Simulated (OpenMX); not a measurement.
Runs of OpenMX 3.8.5 on ZnSe (Stilleite). It takes space group F-43m (No. 216, cubic). Conventional cell: a = 5.668 Å, b = 5.668 Å, c = 5.668 Å, α = 90.00°, β = 90.00°, γ = 90.00°. Around Se (site symmetry -43m) lie 4 Zn at 2.45 Å. Zn (site symmetry -43m) has 4 Se at 2.45 Å as nearest neighbours. 

| task | level | potentials or basis | spin | cell | k mesh | mixing scheme | SCF threshold | max SCF cycles | optimiser | time step | other keys | gap on the mesh (eV) | pressure (GPa) | largest force (eV/Å) |
| --- | --- | --- | --- | --- | --- | --- | --- | --- | --- | --- | --- | --- | --- | --- |
| single point | PBE | OpenMX 2013 PBE set, Se8.0-s3p2d2, Zn8.0S-s3p2d1, grid cutoff 500 Ry | off | as given | 9 × 9 × 9 | rmm-diisk | 1e-08 Ha | 100 | - | - | - | 1.51 | (a) | - |
| single point | PBE+D3 | OpenMX 2013 PBE set, Se7.0-s3p2d2, Zn6.0S-s3p2d1, grid cutoff 500 Ry | collinear, random start | atoms moved at random, drawn with an rms of 0.1 Å | 9 × 9 × 9 | simple | 1e-08 Ha | 80 | - | - | scf.Mixing.Type = simple; scf.maxIter = 80 | 1.40 | - | 0.28 |
| single point | PBE | OpenMX 2013 PBE set, Se7.0-s3p2d2, Zn6.0H-s3p2d2, grid cutoff 500 Ry | off | atoms moved at random, drawn with an rms of 0.05 Å | 9 × 9 × 9 | rmm-diisk | 1e-08 Ha | 100 | - | - | - | 1.54 | 4.9 | 0.37 |
| single point | PBE | OpenMX 2013 PBE set, Se7.0-s3p2d2, Zn6.0H-s3p2d2, grid cutoff 500 Ry | off | as given | 9 × 9 × 9 | rmm-diisk | 1e-08 Ha | 100 | - | - | - | 1.61 | 4.8 | - |

Alike in all rows: smearing fermi-dirac 0.05 eV.

Q: Estimate the missing entries.

A: (a) 2.2.

Caveats: the basis of atomic orbitals isn't converged, which shifts pressures, moduli and gaps; the transition metal has a single d function, too few for pressures, volumes and moments (some runs).

A k mesh can miss the band edges, and the runs leave out spin-orbit coupling on Se.

The runs don't all hold the same shells in valence.

Wall time of the runs with 2 atoms in the input: PBE single point (3 runs), 70 s to 1.8 min each; PBE+D3 single point, 1.9 min. They ran on one thread of Arm Neoverse V1 or Arm Neoverse V2. Launch command: `openmx ZnSe.dat -nt 1 > ZnSe.std`. Each time covers all that its run computed. The hosts were shared, so the times are rough.
